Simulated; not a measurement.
Crystal: Fe.

```
Fe
1.0
     0.00000    1.94174    1.96511
     1.49844    0.00000    1.96511
     1.49844    1.94174    0.00000
Fe
1
Direct
  0.00000 0.00000 0.00000
```

Program: an electronic-structure code. Alike in all runs: cell as given; k mesh 13 × 13 × 13; cutoff (eV) 316; basis error allowed 0.001 eV/atom.

Order these runs on this cell by their pressure, lowest first.
A. level LDA; potentials or basis all-electron LAPW, scalar-relativistic; spin collinear, ferromagnetic start; smearing gaussian 0.02 eV
B. level PBEsol; potentials or basis all-electron LAPW, non-relativistic; spin collinear, ferromagnetic start; smearing fermi-dirac 0.05 eV
C. level PBEsol+U; potentials or basis all-electron LAPW, scalar-relativistic; spin collinear, random start; U Fe d U = 6.2 eV; smearing methfessel-paxton 0.2 eV
D. level PBEsol; potentials or basis all-electron LAPW, scalar-relativistic; spin off; smearing fermi-dirac 0.05 eV
E. level PBEsol; potentials or basis all-electron LAPW, scalar-relativistic; spin collinear, ferromagnetic start; smearing gaussian 0.1 eV

D (-29.0 GPa), A (-18.8 GPa), E (-10.6 GPa), B (-6.7 GPa), C (48.9 GPa).

Caveats: the pressure on the cell as given is tens of GPa (some runs); so large a pressure means that the cell lies far from this level's equilibrium, or that cutoff or potentials fall short (some runs); the magnetic state may not be the lowest (some runs); U is the effective U less J, on atomic orbitals that reach past the spheres (some runs); the U is typed as a test and isn't derived for this compound (some runs).

Not every run made on this cell is shown here.

Cost: 5 timed runs behind this took 8.8 s to 4.3 min of wall time each (median 25 s), on 2 threads of Arm Neoverse V2 or Intel Xeon Platinum 8488C (Sapphire Rapids). Of these: PBEsol single point (2 runs), 8.8 to 26 s each; PBEsol band structure, 24 s; LDA single point, 25 s. The times give a sense of scale, and aren't a controlled comparison. The hosts were shared, so the times are rough. The program was a development build.
